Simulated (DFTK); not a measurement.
Runs of DFTK 0.8.2 on HfS2. Symmetry: P-3m1, No. 164, trigonal system. The conventional cell has a = 3.640 Å, b = 3.640 Å, c = 6.056 Å, α = 90.00°, β = 90.00°, γ = 120.00°. Hf (site symmetry -3m) is surrounded by 6 S at 2.54 Å. Around S (site symmetry 3m) lie 3 Hf at 2.54 Å. The cell is a database's computed one.

| level | potentials or basis | k mesh | cutoff (eV) | valence electrons | gap on the mesh (eV) | pressure (GPa) | largest force (eV/Å) |
| --- | --- | --- | --- | --- | --- | --- | --- |
| BLYP | SG15 1.2 (PBE) | 7 × 7 × 4 | 1225 | Hf 26, S 6 | (c) | 4.6 | 0.32 |
| AM05 | SG15 1.2 (PBE) | 7 × 7 × 4 | 1225 | Hf 26, S 6 | 1.15 | -0.6 | 0.01 |
| LDA | SG15 1.2 (PBE) | 7 × 7 × 4 | 1225 | Hf 26, S 6 | (b) | -4.5 | (a) |
| RPBE | SG15 1.2 (PBE) | 7 × 7 × 4 | 1225 | Hf 26, S 6 | 1.32 | 5.0 | 0.42 |
| PBEsol | dojo.nc.sr.pbesol.v0_4_1.standard.upf (PBEsol) | 8 × 8 × 5 | 952 | Hf 12, S 6 | 1.14 | -1.6 | 0.04 |
| PBE | SG15 1.2 (PBE) | 7 × 7 × 4 | 1225 | Hf 26, S 6 | 1.21 | 2.0 | 0.23 |
| PBEsol | SG15 1.2 (PBE) | 7 × 7 × 4 | 1225 | Hf 26, S 6 | 1.13 | -1.0 | 0.05 |
| WC | SG15 1.2 (PBE) | 7 × 7 × 4 | 1225 | Hf 26, S 6 | 1.15 | -0.8 | 0.06 |

Alike in all rows: task single point; no spin polarisation; cell as given; smearing fermi-dirac 0.05 eV.

Question: Fill in the values left out.

Answer: (a) 0.25; (b) 1.01; (c) 1.23.

Caveats: spin-orbit coupling is left out, which moves the levels of the heavy elements; an odd mesh through Γ misses points on the zone boundary, where band edges often lie; this functional lacks dispersion, which binds the layers, so the pressure and a relaxed spacing across them are unreliable (some runs); the potentials were made for another functional, which shifts forces and pressure (some runs).

A k mesh can miss the band edges, and the runs leave out spin-orbit coupling on Hf.

Wall times with 3 atoms in the input: PBEsol single point (2 runs), 3.2 to 7.6 min each; LDA single point, 7.7 min; WC single point, 7.8 min; PBE single point, 7.9 min; BLYP single point, 8 min; AM05 single point, 8.1 min; RPBE single point, 8.2 min. They ran on one thread of Intel Xeon 6975P-C (Granite Rapids) or Intel Xeon Platinum 8259CL (Skylake/Cascade Lake). Launch command: `julia --threads=1 run.jl`. The times give a sense of scale, and aren't a controlled comparison. The hosts were shared with other jobs.
